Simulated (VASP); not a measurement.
# SiC: changing the functional

The cell as given:

The structure is cubic, space group F-43m (No. 216). The conventional cell has a = 4.358 Å, b = 4.358 Å, c = 4.358 Å, α = 90.00°, β = 90.00°, γ = 90.00°. Si (site symmetry -43m) has 4 C at 1.89 Å as nearest neighbours. C (site symmetry -43m) has 4 Si at 1.89 Å as nearest neighbours.

Kept alike: task relaxation of cell and atoms; k mesh 10 × 10 × 10; occupations fermi-dirac, width 0.05 eV; no spin polarisation. Program: VASP, PAW files C, Si, 600 eV. The mesh is that of the run's cell of 2 atoms. No spin-orbit coupling.

| functional | band gap (eV) | volume (Å³/atom) |
| --- | --- | --- |
| AM05 | 1.233 | 10.325 |
| BLYP | 1.733 | 10.761 |
| LDA | 1.289 | 10.152 |
| PBE | 1.370 | 10.493 |
| PBEsol | 1.234 | 10.346 |
| PW91 | 1.407 | 10.500 |
| RPBE | 1.392 | 10.630 |
| SCAN | 1.709 | 10.297 |
| optB88-vdW | 1.550 | 10.503 |
| r2SCAN | 1.724 | 10.318 |
| revPBE | 1.383 | 10.596 |
| vdW-DF-cx | 1.319 | 10.422 |

Stopped at the starting cell, within the stress tolerance: PBEsol. Gaps hold for each row's own relaxed cell. The relaxations keep at least the cell's symmetry (F-43m). Relaxations stop with a little pressure left, so the last digits of a volume or edge aren't settled. A gap read on the mesh alone can miss an edge between its points. Potentials were made for PBE (AM05, BLYP, PBE, PBEsol, PW91, RPBE, SCAN, optB88-vdW, r2SCAN, revPBE, vdW-DF-cx); LDA (LDA).

Problem. What does the functional change here?

Solution. The band gap runs from 1.233 (AM05) to 1.733 eV (BLYP). From PBE: AM05 -0.137; BLYP +0.363; LDA -0.081; PBEsol -0.136; PW91 +0.037; RPBE +0.022; SCAN +0.339; optB88-vdW +0.180; r2SCAN +0.354; revPBE +0.013; vdW-DF-cx -0.051. Measured: 2.4 eV (pmc:7200658, doi:10.1038/s41598-020-64415-4); nearest BLYP; r2SCAN, 0.667 eV off. Semilocal gaps fall short of quasiparticle gaps. The volume runs from 10.152 (LDA) to 10.761 Å³/atom (BLYP). From PBE: AM05 -0.168; BLYP +0.268; LDA -0.341; PBEsol -0.147; PW91 +0.007; RPBE +0.137; SCAN -0.196; optB88-vdW +0.010; r2SCAN -0.175; revPBE +0.103; vdW-DF-cx -0.071. Measured: 10.36 Å³/atom at 298 K (pmc:9505936, doi:10.3390/ma15186229); nearest PBEsol, 0.01 Å³/atom off. The runs are for a static lattice.

The volumes follow how strongly each functional rewards density inhomogeneity. LDA overbinds the stiff, polar-covalent Si–C network, and the gradient corrections in PBE, and more so in RPBE and BLYP, loosen it. PBEsol and AM05 temper that correction for slowly varying densities and so give more compact cells.

The gap doesn't simply track volume. PBE and optB88-vdW have almost the same volume but clearly different gaps, while SCAN and r2SCAN combine compact cells with wide gaps. The functional must therefore also act directly on the separation between the carbon-2p-rich valence top and the conduction edge. For the two meta-GGAs, the likely reason is their orbital-dependent potential, which can take up part of the derivative discontinuity missing from an ordinary Kohn–Sham gap. BLYP reaches a similar gap in the most expanded cell, so its being nearest to the measured gap is no sign of a better description of the bonding. Conversely, PBEsol's good volume brings one of the narrowest gaps.

Timing: 12 timed runs behind this (inputs of 2 atoms) took 6 to 75 s of wall time each (median 12 s), on one MPI rank of Intel Xeon 6975P-C (Granite Rapids). For example: PBEsol cell relaxation, 6 s; PBE cell relaxation, 11 s; revPBE cell relaxation, 11 s; BLYP cell relaxation, 21 s; optB88-vdW cell relaxation, 53 s; SCAN cell relaxation, 75 s. Launch command: `mpirun -np 1 vasp_std > vasp.out`. This isn't a like-for-like benchmark. The hosts were shared with other jobs.
